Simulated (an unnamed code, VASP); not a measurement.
# MgSi in VASP and in the unnamed code

```
Si Mg
1.0
     2.96544    0.00000    0.00000
     0.00000    2.96544    0.00000
     0.00000    0.00000    4.18391
Si Mg
1 1
Direct
  0.50000 0.50000 0.50000
  0.00000 0.00000 0.00000
```

Change from the starting cell: volume scaled by 1.06.

Alike in both runs: task single point; functional PBE; k mesh 9 × 9 × 7; occupations fermi-dirac, width 0.05 eV; no spin polarisation.

|  | VASP | unnamed code |
| --- | --- | --- |
| version | VASP 6.6.1 | unnamed code |
| potentials or method | VASP PAW PBE potentials, release 64 (Si, Mg) | unnamed-code PAW |
| plane-wave cutoff (eV) | 520 | 420 |
| valence electrons in the cell | 6 | 14 |

VASP gave:

* gap on the k mesh at the Fermi level (eV): none
* pressure (GPa): -3.3
* largest component of the traceless stress (GPa): 4.17

Question: Which values does the unnamed code return?

Answer: gap on the k mesh at the Fermi level (eV): none; pressure (GPa): -3.2; largest component of the traceless stress (GPa): 4.14.

A gap of «none» marks a metal or a gap that the smearing closes. The two sets of potentials don't hold the same shells in valence.

Cost of the runs:

|  | VASP | unnamed code |
| --- | --- | --- |
| wall time | not given | 0.41 s |
| run on | 1 core | 2 threads |
| processor | Intel Xeon Platinum 8488C (Sapphire Rapids) | Intel Xeon 6975P-C (Granite Rapids) |
| launch command | `mpirun -np 1 vasp_std > vasp.out` | `dft run input.yaml --threads 2 --pin off --max-ram 5120MiB --backend cpu --events-out ev --progress --plain --runs-dir out` |

Each time is that of a single run on a host shared with other jobs, which can slow it. A run may also have computed things that aren't shown. The unnamed code was a development build. These times show the scale of the cost.
